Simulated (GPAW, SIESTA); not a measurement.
This is a calculation of Nb2SnC for GPAW 26.7.0 (ASE script). The cell comes from a database or a generator and needn't be the stable form of this composition.

Contents of run.py:

```python
from ase import Atoms
from ase.dft.bandgap import bandgap
from ase.io import write
from ase.units import Bohr, GPa
from gpaw import GPAW, PW, setup_paths
from gpaw.elf import elf_from_dft_calculation

setup_paths.insert(0, '.')

atoms = Atoms(['Sn', 'Sn', 'Nb', 'Nb', 'Nb', 'Nb', 'C', 'C'],
              cell=[[3.2832070688, 0.0, 0.0],
                    [-1.6416035344, 2.8433407275, 0.0],
                    [0.0, 0.0, 13.76861158]],
              scaled_positions=[[0.6666666667, 0.3333333333, 0.25],
                                [0.3333333333, 0.6666666667, 0.75],
                                [0.6666666667, 0.3333333333, 0.91668429],
                                [0.6666666667, 0.3333333333, 0.58331571],
                                [0.3333333333, 0.6666666667, 0.41668429],
                                [0.3333333333, 0.6666666667, 0.08331571],
                                [0.0, 0.0, 0.5],
                                [0.0, 0.0, 0.0]],
              pbc=True)

calc = GPAW(mode=PW(800),
            xc='PBEsol',
            kpts={'size': (9, 9, 2), 'gamma': True},
            occupations={'name': 'fermi-dirac', 'width': 0.05},
            nbands=73,
            convergence={'density': 1e-05, 'energy': 1e-05},
            maxiter=150,
            txt='gpaw.txt')
atoms.calc = calc
energy = atoms.get_potential_energy()
forces = atoms.get_forces()
stress = atoms.get_stress()
calc.write('gs.gpw')
write('result.traj', atoms)
print(f'Energy: {energy:.6f} eV')
print('Forces (eV/A):')
print(forces.round(4))
print('Stress (GPa):', (stress / GPa).round(3))
print('Fermi level:', round(calc.get_fermi_level(), 4), 'eV')
print(f'Gap: {bandgap(calc)[0]:.4f} eV, direct: {bandgap(calc, direct=True)[0]:.4f} eV')

# fields on the real-space grid
write('density.cube', atoms, data=calc.get_pseudo_density() * Bohr**3)
write('potential.cube', atoms, data=calc.get_electrostatic_potential())
write('elf.cube', atoms, data=elf_from_dft_calculation(calc).data)
```

Potentials or basis: PAW data sets generated in the run's folder for this functional, pw.

Command:

```console
$ gpaw-setup -f PBEsol C Nb Sn
$ OMP_NUM_THREADS=1 python run.py
```

Question: Set up the same calculation for SIESTA 5.4.2. Potentials or basis there: files PseudoDojo sr-pbesol-0.4.1-standard, DZP (energy shift 0.003 Ry; two zetas on semicore shells).

Answer: As run (cutoffs and basis follow the program's own potentials, and thresholds, step limits or extra output files can differ):

Contents of Nb2SnC.fdf:

```
SystemName                      Nb2SnC
SystemLabel                     Nb2SnC
NumberOfSpecies                 3
NumberOfAtoms                   8
%block ChemicalSpeciesLabel
  1  50 Sn
  2  41 Nb
  3   6 C
%endblock ChemicalSpeciesLabel

LatticeConstant                 1.0 Ang
%block LatticeVectors
     3.2832070688     0.0000000000     0.0000000000
    -1.6416035344     2.8433407275     0.0000000000
     0.0000000000     0.0000000000    13.7686115800
%endblock LatticeVectors
AtomicCoordinatesFormat         Fractional
%block AtomicCoordinatesAndAtomicSpecies
     0.6666666667     0.3333333333     0.2500000000  1  Sn
     0.3333333333     0.6666666667     0.7500000000  1  Sn
     0.6666666667     0.3333333333     0.9166842900  2  Nb
     0.6666666667     0.3333333333     0.5833157100  2  Nb
     0.3333333333     0.6666666667     0.4166842900  2  Nb
     0.3333333333     0.6666666667     0.0833157100  2  Nb
     0.0000000000     0.0000000000     0.5000000000  3  C
     0.0000000000     0.0000000000     0.0000000000  3  C
%endblock AtomicCoordinatesAndAtomicSpecies

%block kgrid.MonkhorstPack
    9   0   0  0.0
    0   9   0  0.0
    0   0   2  0.0
%endblock kgrid.MonkhorstPack
XC.Functional                   GGA
XC.Authors                      PBEsol
PAO.BasisSize                   DZP
PAO.EnergyShift                 0.003 Ry
Mesh.Cutoff                     800 Ry
OccupationFunction              FD
ElectronicTemperature           0.05 eV
MaxSCFIterations                120
SCF.MustConverge                false
SCF.Mixer.Method                Pulay
SCF.Mixer.Weight                0.25
SCF.Mixer.History               8
SCF.DM.Tolerance                5.0e-05
SCF.H.Tolerance                 1.0e-03 eV
WriteForces                     true
Charge.Mulliken                 end
%block PAO.Basis
  Sn 4
  n=5 0 2
    6.406 0.000
  n=5 1 2
    8.599 0.000
  n=4 2 2
    3.767 0.000
  n=5 2 1
    8.599
  Nb 5
  n=4 0 2
    3.366 0.000
  n=5 0 2
    9.113 0.000
  n=4 1 2
    3.905 0.000
  n=5 1 1
    9.113
  n=4 2 2
    7.312 0.000
%endblock PAO.Basis
```

Potentials or basis: PseudoDojo 0.4 standard (PBEsol files), converted to PSML, two zetas on semicore shells, DZP (energy shift 0.003 Ry; two zetas on semicore shells).

Command:

```console
$ siesta < Nb2SnC.fdf > Nb2SnC.out 2>&1
```

Both were run:

|  | GPAW | SIESTA |
| --- | --- | --- |
| Pressure | -7.4 GPa | -3.9 GPa |

The two runs disagree by more than potentials and bases usually give (in gap, levels, pressure or energy); the cause wasn't traced.

Pressure is positive in compression.

Wall-clock with 8 atoms in the input: PBEsol single point in GPAW, 5.1 min, on one thread of Arm Neoverse V2. Time covers all that its run computed. The hosts were shared, so the times are rough.
